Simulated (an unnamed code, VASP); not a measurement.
# BAs: VASP beside the unnamed code

Contents of INCAR:

```
SYSTEM = BAs
PREC = Accurate
ENCUT = 520
EDIFF = 1E-6
ISMEAR = 0
SIGMA = 0.1
LREAL = .FALSE.
LASPH = .TRUE.
NELM = 100
ALGO = Normal
ISIF = 2
LWAVE = .FALSE.
LCHARG = .FALSE.
GGA = PE
NBANDS = 16
```

KPOINTS

```
Automatic mesh
0
G
  6 6 4
  0 0 0
```

POSCAR

```
BAs
1.0
    3.3909340058      0.0000000000      0.0000000000
   -1.6954670029      2.9366349916      0.0000000000
    0.0000000000      0.0000000000      5.6095460000
B As
2 2
Direct
    0.3333333300      0.6666666700      0.3746760000
    0.6666666700      0.3333333300      0.8746760000
    0.3333333300      0.6666666700      0.0003230000
    0.6666666700      0.3333333300      0.5003230000
```

Input for the unnamed code:

```yaml
crystal:
  lattice:
    - [3.3909340058, 0.0, 0.0]
    - [-1.6954670029, 2.9366349916, 0.0]
    - [0.0, 0.0, 5.609546]
  atoms:
    - { symbol: B, position: [0.33333333, 0.66666667, 0.374676] }
    - { symbol: B, position: [0.66666667, 0.33333333, 0.874676] }
    - { symbol: As, position: [0.33333333, 0.66666667, 0.000323] }
    - { symbol: As, position: [0.66666667, 0.33333333, 0.500323] }
basis:
  ecutwfc: 420
kpoints:
  mp_grid: { grid: [6, 6, 4] }
hamiltonian:
  xc: pbe
scf:
  occupations: { method: gaussian, width: 0.1 }
output:
  forces: true
  stress: true
  eigenvalues: true
```

Measurements of this composition are mostly on another form, of space group No. 216.

Alike in both runs: task single point; functional PBE; k mesh 6 × 6 × 4; occupations gaussian, width 0.1 eV; no spin polarisation.

|  | VASP | unnamed code |
| --- | --- | --- |
| version | VASP 6.6.1 | unnamed code |
| potentials or method | VASP PAW PBE potentials, release 64 (B, As) | scalar-relativistic, plane waves, PAW |
| plane-wave cutoff (eV) | 520 | 420 |
| valence electrons in the cell | 16 | 36 |

|  | VASP | unnamed code | unnamed code less VASP |
| --- | --- | --- | --- |
| gap on the k mesh at the Fermi level (eV) | 1.14 | 1.15 | +0.009 |
| least direct gap on the mesh (eV) | 2.04 | 2.04 | -0.001 |
| pressure (GPa) | -0.1 | -0.7 | -0.58 |
| largest component of the traceless stress (GPa) | 0.12 | 0.10 | -0.012 |
| rms of the force components (eV/Å) | 0.003 | 0.005 | +0.0020 |

Atom by atom the forces differ by 0.002 eV/Å (rms over components). The two sets of potentials don't hold the same shells in valence.

A k mesh can miss the band edges. Expect the measured gap to be larger: semilocal functionals such as PBE lack the derivative discontinuity.

Run times:

- unnamed code: 2.2 s of wall time on 1 thread of an AMD EPYC 7R43 (Zen 3), started by `dft run input.yaml --threads 1 --pin off --max-ram 2560MiB --backend cpu --events-out ev --progress --plain --runs-dir out`.

Each run was timed once on a shared host, so it is rough. A run may also have computed things that aren't shown. The unnamed code was a development build.
